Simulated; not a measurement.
# TiBrO: magnetic states, part 3 of 4

The task, for TiBrO: make a base run at the listed cell, then find which magnetic order is lowest.

DFT PBE, scalar-relativistic, plane waves, PAW. The steps go on from the part before.

## (6) Magnetic start: large parallel starting moments

The input, input.yaml:

```yaml
crystal:
  lattice:
    - [3.487, 0.0, 0.0]
    - [0.0, 3.787, 0.0]
    - [0.0, 0.0, 8.529]
  atoms:
    - { symbol: Ti, position: [0.0, 0.5, 0.1108], spin: 2.5 }
    - { symbol: Ti, position: [0.5, 0.0, 0.8892], spin: 2.5 }
    - { symbol: Br, position: [0.5, 0.5, 0.328] }
    - { symbol: Br, position: [0.0, 0.0, 0.672] }
    - { symbol: O, position: [0.5, 0.5, 0.945] }
    - { symbol: O, position: [0.0, 0.0, 0.055] }
basis:
  ecutwfc: 420
kpoints:
  mp_grid: { grid: [10, 10, 4] }
hamiltonian:
  xc: pbe
scf:
  occupations: { method: gaussian, width: 0.1 }
  lower_state_search: "off"
output:
  forces: true
  stress: true
  eigenvalues: true
  populations: true
magnetization:
  spin_polarized: true
```

Command:

```bash
$ dft run input.yaml --threads 1 --pin off --max-ram 2560MiB --backend cpu --events-out ev --progress --plain --runs-dir out
```

The program printed:

```text
Warning: RAYON_NUM_THREADS=1 ignored (pool sized by the plan → 1); use --threads N
Engine: dft, x86_64-unknown-linux-gnu
Pseudopotentials: kind: paw
Pseudopotential: Ti, paw, valence charge 12, recommended cutoff 420 eV (normal), Ti.paw
Pseudopotential: Br, paw, valence charge 7, recommended cutoff 420 eV (normal), Br.paw
Pseudopotential: O, paw, valence charge 6, recommended cutoff 420 eV (normal), O.paw
Functional definition: PBE
  parameter kappa = 0.804
  parameter beta = 0.06672455060314922
  exchange = pbe_x(kappa = kappa, mu = beta*pi^2/3)
  correlation = pbe_c(beta = beta)
Crystal: 6 atoms, lattice volume = 112.628 Å³
Basis set: ecut = 420 eV, 2215 PW (Γ), exchange–correlation on 48×54×120 points (8 copies of the dense FFT grid, shifted against one another)
Bands: 34, of which v1, the nominal top of the filled ones, is band 25 counted from 1 (24 counted from 0)
Symmetry: 8 space group operations
Space group: Pmmn (ITA 59), of the structure as read, at distance tolerance 4.8e-5 Å
Magnetic group: BNS 59.405 (UNI 503), of the structure as read, at distance tolerance 4.8e-5 Å
k-points: 108 of 400
Non-local potential: Ti, projectors of the file, l = 0: 3, l = 1: 2, l = 2: 3, l = 3: 1
Non-local potential: Br, projectors of the file, l = 0: 2, l = 1: 2, l = 2: 2
Non-local potential: O, projectors of the file, l = 0: 2, l = 1: 2, l = 2: 1
PAW form: soft (Blöchl's): semilocal exchange-correlation on the pseudo side does not see the compensation charge
PAW one-centre angular grid: Ti, 590 points (default); XC on 64 Gauss nodes
PAW one-centre angular grid: Br, 110 points (default); XC on 64 Gauss nodes
PAW one-centre angular grid: O, 110 points (default); XC on 64 Gauss nodes
Initial density: superposition of atomic densities (chi_scale 0.1, normalization cell, long waves kept (reshape's long-wave potential 0.10 eV rms))
Starting moments: Σ|m| = 5 μB on 2 of 6 sites
Initial wavefunctions: pseudopotential atomic-orbital guess
Functional: x = pbe(κ = 0.804, μ = 0.2195149727645171), c = pbe(β = 0.06672455060314922)
SCF iter   1: F=—  HF=-11708.101368 eV  |F-HF|=—  |Δ(HF+E_count)|=         —  Δρ=7.53e-2 (↑3.68e-2 ↓7.53e-2)  dr2=1.01e1  dr2_m=2.62e0  M=2.000 μB ∫|m|=3.200 μB  β_m=0.30  ethr=3.10e-3  ⟨swp⟩=6.2  Hψ=32932  notcnv=0
preconditioner: auto → Kerker (q_TF=auto, 2.383 Å⁻¹)  [metal: Δε(μ)=0.002 eV  Ē_g=8.594 eV  σ=0.100 eV  W_gap=0.01  n_scr=26 (ndim 8)  ℏωp=20.4 eV  f_vac=0.030  D(μ)=6.09/eV (n_scr^D=56)]
spin=Collinear: Kerker preconditioning applied to the charge; magnetization (m = ρ↑ − ρ↓) channel mixes plain (no charge-response kernel on spin).
SCF iter   2: F=—  HF=-11707.765531 eV  |F-HF|=—  |Δ(HF+E_count)|=   3.36e-1  Δρ=4.82e-2 (↑4.01e-2 ↓4.82e-2)  dr2=2.31e0  dr2_m=1.83e0  M=2.000 μB ∫|m|=2.598 μB  β_m=0.30  ethr=3.10e-3  ⟨swp⟩=2.6  Hψ=13216  notcnv=0  defer=521
SCF iter   3: F=—  HF=-11707.917831 eV  |F-HF|=—  |Δ(HF+E_count)|=   1.52e-1  Δρ=3.33e-2 (↑3.29e-2 ↓3.33e-2)  dr2=9.58e-1  dr2_m=1.05e0  M=2.000 μB ∫|m|=2.410 μB  β_m=0.30  ethr=3.10e-3  ⟨swp⟩=1.5  Hψ=8271  notcnv=0  defer=514
SCF iter   4: F=—  HF=-11707.973002 eV  |F-HF|=—  |Δ(HF+E_count)|=   5.52e-2  Δρ=2.58e-2 (↑2.58e-2 ↓2.26e-2)  dr2=1.39e-1  dr2_m=5.87e-1  M=2.000 μB ∫|m|=2.282 μB  β_m=0.30  ethr=1.92e-3  ⟨swp⟩=2.2  Hψ=11083  notcnv=0  defer=516
SCF iter   5: F=—  HF=-11708.048881 eV  |F-HF|=—  |Δ(HF+E_count)|=   7.59e-2  Δρ=1.75e-2 (↑1.75e-2 ↓1.73e-2)  dr2=4.77e-2  dr2_m=3.09e-1  M=2.000 μB ∫|m|=2.231 μB  β_m=0.30  ethr=2.79e-4  ⟨swp⟩=2.5  Hψ=13129  notcnv=0  defer=514
SCF iter   6: F=—  HF=-11708.104241 eV  |F-HF|=—  |Δ(HF+E_count)|=   5.54e-2  Δρ=1.30e-2 (↑1.27e-2 ↓1.30e-2)  dr2=2.94e-2  dr2_m=1.66e-1  M=2.000 μB ∫|m|=2.190 μB  β_m=0.30  ethr=9.55e-5  ⟨swp⟩=1.8  Hψ=8054  notcnv=0  defer=514
SCF iter   7: F=—  HF=-11708.139883 eV  |F-HF|=—  |Δ(HF+E_count)|=   3.56e-2  Δρ=9.52e-3 (↑9.34e-3 ↓9.52e-3)  dr2=6.29e-3  dr2_m=9.12e-2  M=2.000 μB ∫|m|=2.158 μB  β_m=0.30  ethr=5.88e-5  ⟨swp⟩=2.2  Hψ=11613  notcnv=0  defer=514
Mixer restart at iter 7: flushing history
spin-set hold released at iteration 7 (site moments contracting): the magnetisation degrees of freedom join the quasi-Newton model from the next iteration; the mixer history was flushed
SCF iter   8: F=—  HF=-11708.157730 eV  |F-HF|=—  |Δ(HF+E_count)|=   1.78e-2  Δρ=7.08e-3 (↑7.08e-3 ↓6.98e-3)  dr2=4.40e-3  dr2_m=5.06e-2  M=2.000 μB ∫|m|=2.135 μB  β_m=0.65  ethr=1.26e-5  ⟨swp⟩=2.5  Hψ=10946  notcnv=0  defer=514
SCF iter   9: F=—  HF=-11708.183076 eV  |F-HF|=—  |Δ(HF+E_count)|=   2.53e-2  Δρ=1.03e-3 (↑1.03e-3 ↓6.56e-4)  dr2=1.60e-3  dr2_m=4.05e-4  M=2.000 μB ∫|m|=2.070 μB  β_m=0.82  ethr=8.81e-6  ⟨swp⟩=2.0  Hψ=13064  notcnv=0  defer=514
SCF iter  10: F=—  HF=-11708.183631 eV  |F-HF|=—  |Δ(HF+E_count)|=   5.55e-4  Δρ=7.55e-4 (↑7.55e-4 ↓4.25e-4)  dr2=1.66e-3  dr2_m=3.83e-5  M=2.000 μB ∫|m|=2.062 μB  β_m=0.72  ethr=3.19e-6  ⟨swp⟩=2.1  Hψ=11306  notcnv=0  defer=514
SCF iter  11: F=—  HF=-11708.183446 eV  |F-HF|=—  |Δ(HF+E_count)|=   1.85e-4  Δρ=1.64e-4 (↑1.64e-4 ↓1.31e-4)  dr2=2.84e-4  dr2_m=5.14e-6  M=2.000 μB ∫|m|=2.060 μB  β_m=0.86  ethr=3.19e-6  ⟨swp⟩=2.0  Hψ=9849  notcnv=0  defer=513
SCF iter  12: F=—  HF=-11708.183454 eV  |F-HF|=—  |Δ(HF+E_count)|=   8.48e-6  Δρ=5.30e-5 (↑5.30e-5 ↓5.25e-5)  dr2=9.20e-5  dr2_m=7.31e-7  M=2.000 μB ∫|m|=2.059 μB  β_m=0.93  ethr=5.68e-7  ⟨swp⟩=2.6  Hψ=10724  notcnv=0  defer=512
SCF iter  13: F=—  HF=-11708.183453 eV  |F-HF|=—  |Δ(HF+E_count)|=   1.50e-6  Δρ=5.56e-5 (↑5.56e-5 ↓2.00e-5)  dr2=6.80e-6  dr2_m=5.63e-7  M=2.000 μB ∫|m|=2.059 μB  β_m=0.94  ethr=1.84e-7  ⟨swp⟩=2.1  Hψ=9298  notcnv=0  defer=512
SCF iter  14: F=—  HF=-11708.183452 eV  |F-HF|=—  |Δ(HF+E_count)|=   4.77e-7  Δρ=1.60e-5 (↑1.60e-5 ↓1.26e-5)  dr2=2.35e-6  dr2_m=1.68e-8  M=2.000 μB ∫|m|=2.060 μB  β_m=0.94  ethr=1.36e-8  ⟨swp⟩=2.5  Hψ=12712  notcnv=0  defer=512
iter 15 did not close the SCF: its close was put off for a magnetic moment that had not settled (scf_convergence_deferred on its scf_iter line)
SCF iter  15: F=-11708.183452 eV  HF=-11708.183452 eV  |F-HF|=5.49e-8  |Δ(HF+E_count)|=   1.64e-7  Δρ=6.34e-6 (↑6.34e-6 ↓5.50e-6)  dr2=1.00e-7  dr2_m=1.42e-8  M=2.000 μB ∫|m|=2.060 μB  β_m=0.97  ethr=2.00e-10  ⟨swp⟩=9.6  Hψ=32917  notcnv=0
SCF iter  16: F=-11708.183452 eV  HF=-11708.183452 eV  |F-HF|=3.66e-10  |Δ(HF+E_count)|=   7.86e-8  Δρ=2.47e-6 (↑2.47e-6 ↓1.54e-6)  dr2=2.20e-8  dr2_m=8.60e-10  M=2.000 μB ∫|m|=2.060 μB  ethr=2.00e-10  ⟨swp⟩=2.1  Hψ=24714  notcnv=0
SCF 1 converged in 16 iterations: F = -11708.183452 eV  dr2 = 2.20e-8
SCF converged after 16 iterations
Magnetization: 2.0000 μB (26.0000 up, 24.0000 down)
Absolute magnetization: 2.0608 μB (∫|ρ↑−ρ↓|, with the PAW one-centre terms)
Spin contamination: 0.0082 ħ² per cell (⟨S²⟩ above its minimum at these occupations)
Per-site moments (μB) at R_I (Å): [(0.6463166651661586, 0.8053623191988615), (0.6463166651661585, 0.8053623191988614), (0.0016111382225819646, 1.0493682232365733), (0.0016111382225819709, 1.0493682232365729), (-0.00031685149858578257, 0.8053623191988614), (-0.00031685149858599047, 0.8053623191988615)]
Free energy (F): -11708.183452 eV
Harris-Foulkes:  -11708.183452 eV  (|F-HF|=3.66e-10)
Internal energy: -11708.161263 eV  (E = F + TS)
E sigma→0 (E₀):  -11708.172358 eV
Entropy (-TS):   -0.022189 eV (-3.698 meV/atom)
Fermi energy:    8.028650 eV
--- Per-component energies (eV) ---
  E_band       = -512.505007
  E_kinetic    = 1162.112420
  E_local      = -5790.174357  (includes V_loc(G=0)·N_el)
  E_nonlocal   = 252.770845
  E_hartree    = 2468.959284
  E_xc         = -872.106172
  E_vxc        = -640.110185  (∫ρ·V_xc dr)
  E_paw        = -6904.269442  (= ΣΔE_a)
  E_vpaw       = -435.018815  (= ΣTr[D̂ρ^β])
  E_aug_tail   = 0.005245  (compensation charges beyond the density's cutoff)
  E_ewald      = -2025.459087
  E_smearing   = -0.022189  (= −TS)
  E_closure    = 0.000000  (closes the sum)
  Σ components = -11708.183452   (vs F -11708.183452, Δ=0.00e0)
--- Forces (eV/Å), atoms counted from 1 ---
  atom   1  Ti     0.00000000     0.00000000    -0.50550502
  atom   2  Ti     0.00000000     0.00000000     0.50550502
  atom   3  Br     0.00000000     0.00000000     0.12128591
  atom   4  Br     0.00000000     0.00000000    -0.12128591
  atom   5  O      0.00000000     0.00000000     0.27605273
  atom   6  O      0.00000000     0.00000000    -0.27605273
  max |Σ_I F_I| component: 1.11e-16 eV/Å
--- Stress (GPa, compression-positive) ---
        0.146434       0.000000       0.000000
        0.000000       2.867614       0.000000
        0.000000       0.000000       0.861167
  P = ⅓ Tr σ = 1.2917 GPa (12.917 kbar)
--- Band table (eV; the first three rows and the last of 216) ---
  k-point 0 ↑: bands = ["-50.6444", "-50.6133", "-27.0418", "-26.9443", "-26.9424", "-26.8775", "-26.8209", "-26.8013", "-12.4401", "-11.6806", "-8.3568", "-8.1761", "1.2485", "1.3904", "1.6757", "1.7850", "2.9537", "3.4458", "3.6478", "4.4910", "4.5036", "4.6420", "4.9147", "4.9932", "7.2003", "7.3294", "7.4522", "8.2751", "9.1708", "9.3529", "9.9254", "10.0088", "10.0376", "10.0596"]
  k-point 1 ↑: bands = ["-50.6444", "-50.6133", "-27.0418", "-26.9443", "-26.9424", "-26.8775", "-26.8209", "-26.8013", "-12.4399", "-11.6806", "-8.3763", "-8.1556", "1.2485", "1.2625", "1.7687", "1.7853", "3.1653", "3.4329", "3.6469", "4.2638", "4.5589", "4.6329", "4.9275", "4.9335", "7.2085", "7.3295", "7.4534", "8.2751", "9.1266", "9.3928", "9.8948", "9.9265", "10.0488", "10.3531"]
  k-point 2 ↑: bands = ["-50.6444", "-50.6133", "-27.0418", "-26.9443", "-26.9424", "-26.8775", "-26.8209", "-26.8013", "-12.4397", "-11.6806", "-8.3928", "-8.1383", "1.1766", "1.2484", "1.7857", "1.8189", "3.4207", "3.5793", "3.6462", "3.8251", "4.6245", "4.6619", "4.8382", "4.9397", "7.2180", "7.3295", "7.4527", "8.2750", "9.0928", "9.4223", "9.8758", "9.9095", "10.0773", "10.5420"]
  k-point 107 ↓: bands = ["-49.7718", "-49.7718", "-26.5390", "-26.5390", "-25.9013", "-25.9013", "-25.8798", "-25.8798", "-11.3953", "-11.3953", "-7.7269", "-7.7269", "0.4344", "0.4344", "2.1995", "2.1995", "2.5648", "2.5648", "2.5747", "2.5747", "3.6881", "3.6881", "4.1135", "4.1135", "8.7809", "8.7809", "9.5293", "9.5293", "9.8903", "9.8903", "10.3833", "10.3833", "11.2846", "11.2846"]
--- Löwdin populations: 6 sites ---
  site symbol       q [e]    m [muB]
     0     Ti     10.9711     0.9953
     1     Ti     10.9711     0.9953
     2     Br      7.2089    -0.0029
     3     Br      7.2089    -0.0029
     4      O      6.7236    -0.0046
     5      O      6.7236    -0.0046
  spilling = 0.003855 (of n_electrons = 50.000000)
```

Run time: 67 s. Hardware: 1 thread of Intel Xeon at 2.80GHz (Skylake/Cascade Lake), shared host; peak memory 0.81 GiB.

Read-out: -1951.3621 eV/atom at zero smearing, pressure 1.29 GPa, largest force 0.506 eV/Å and no gap on the mesh. Site moments in spheres: Ti +0.65 (×2) μB; cell moment 2.00 μB.

## (7) Start: antiferromagnetic in the cell, signs +-

input.yaml: that of step 6 with these lines changed.

```diff
@@ -6,4 +6,4 @@
   atoms:
-    - { symbol: Ti, position: [0.0, 0.5, 0.1108], spin: 2.5 }
-    - { symbol: Ti, position: [0.5, 0.0, 0.8892], spin: 2.5 }
+    - { symbol: Ti, position: [0.0, 0.5, 0.1108], spin: 1.0 }
+    - { symbol: Ti, position: [0.5, 0.0, 0.8892], spin: -1.0 }
     - { symbol: Br, position: [0.5, 0.5, 0.328] }
@@ -26,2 +26,6 @@
   populations: true
+  write_density: true
+  write_potential: true
+  elf: true
+  volumetric_format: npy
 magnetization:
```

Command:

```bash
$ dft run input.yaml --threads 1 --pin off --max-ram 2560MiB --backend cpu --events-out ev --progress --plain --runs-dir out
```

The program printed, cut to the lines that bear on the results:

```text
Warning: RAYON_NUM_THREADS=1 ignored (pool sized by the plan → 1); use --threads N
[...]
[... 5 set-up lines as earlier in the session ...]
[...]
Crystal: 6 atoms, lattice volume = 112.628 Å³
[...]
        0.000000       2.217722       0.000000
        0.000000       0.000000       1.143498
  P = ⅓ Tr σ = 1.1887 GPa (11.887 kbar)
--- Band table (eV; the first three rows and the last of 216) ---
[...]
--- Löwdin populations: 6 sites ---
  site symbol       q [e]    m [muB]
     0     Ti     10.9728     0.9058
     1     Ti     10.9728    -0.9058
     2     Br      7.2097     0.0000
     3     Br      7.2097    -0.0000
     4      O      6.7213     0.0482
     5      O      6.7213    -0.0482
  spilling = 0.003845 (of n_electrons = 50.000000)
```

It took 2.3 min on 1 thread of Intel Xeon at 2.80GHz (Skylake/Cascade Lake), shared host; peak memory 0.82 GiB.

Per atom:

```
atom  moment in the atom's sphere (μB)  Löwdin electrons
 Ti1                              0.59             10.97
 Ti2                             -0.59             10.97
 Br3                              0.00              7.21
 Br4                              0.00              7.21
  O5                              0.04              6.72
  O6                             -0.04              6.72
```

The Löwdin counts miss 0.19 of the 50 electrons, which the atomic orbitals do not span, so they are no charges.

Density in a lattice plane of the grid's cell (edges 3.49 and 8.53 Å, at 0.000 of the third edge), which holds Ti and Br and O.

Ten even steps from '0' (0.01 e/Å³) to '9' (9.99 e/Å³):
```
0000353000
0002797200
0001585100
0000111000
1100000001
0010000010
0010000010
1100000001
0000000000
0000000000
0000000000
0000000000
0000000000
0000000000
0000000000
0000000000
0000000000
4200000002
7410000014
3200000002
```
Columns run along the first of these edges and rows up along the second, over one cell in 10 and 20 even steps from the bottom left corner. Atoms in the plane (fractional): Ti at (0.50, 0.89), Br at (0.00, 0.67), O at (0.00, 0.06).

ELF in the same plane.

Ten even steps from '0' (0.01) to '9' (0.87):
```
7612787216
1116505611
3214646412
8852474258
7997212799
0299414992
0189404981
7998202899
9985101589
6530000035
0000000000
0000000000
0000000000
0000000000
0000000000
4310000013
9851000158
7984000489
2795101597
8971141179
```
Columns run along the first of these edges and rows up along the second, over one cell in 10 and 20 even steps from the bottom left corner. Atoms in the plane (fractional): Ti at (0.50, 0.89), Br at (0.00, 0.67), O at (0.00, 0.06).

Both are smooth fields of the valence electrons: close to the nuclei they are not physical.

Spin density (up less down) in a lattice plane of the grid's cell (edges 3.49 and 8.53 Å, at 0.000 of the third edge), which holds Ti and Br and O.

Ten even steps from ' ' (-0.72 e/Å³) to '@' (0.01 e/Å³):
```
@@@@@@@@##..##@@@@@@
@@@@%%++::  ::++%%@@
@@@@@@%%++  ++%%@@@@
@@@@@@@@%%==%%@@@@@@
@@@@@@@@@@%%@@@@@@@@
@@@@@@@@@@@@@@@@@@@@
@@@@@@@@@@@@@@@@@@@@
@@@@@@@@@@@@@@@@@@@@
@@@@@@@@@@@@@@@@@@@@
@@@@@@@@@@@@@@@@@@@@
@@@@@@@@@@@@@@@@@@@@
@@@@@@@@@@@@@@@@@@@@
@@@@@@@@@@@@@@@@@@@@
@@@@@@@@@@@@@@@@@@@@
@@@@@@@@@@@@@@@@@@@@
@@@@@@@@@@@@@@@@@@@@
@@@@@@@@@@@@@@@@@@@@
@@@@@@@@@@@@@@@@@@@@
%%@@@@@@@@@@@@@@@@@@
@@@@@@@@%%##%%@@@@@@
```
Columns run along the first of these edges and rows up along the second, over one cell in 10 and 20 even steps from the bottom left corner. Atoms in the plane (fractional): Ti at (0.50, 0.89), Br at (0.00, 0.67), O at (0.00, 0.06).

The highest ELF values outside the cores: 0.91 beside Br, off the lines to its neighbours, 0.9 Å from Br; 0.88 in the shell around Br, 0.9 Å from Br; 0.84 in the shell around O, 0.6 Å from O.

Result: -1951.3594 eV/atom at zero smearing, pressure 1.19 GPa, largest force 0.488 eV/Å and no gap on the mesh. Site moments in spheres: Ti +0.59, Ti -0.59 μB; cell moment 0.00 μB.

[end of part 3 of 4]
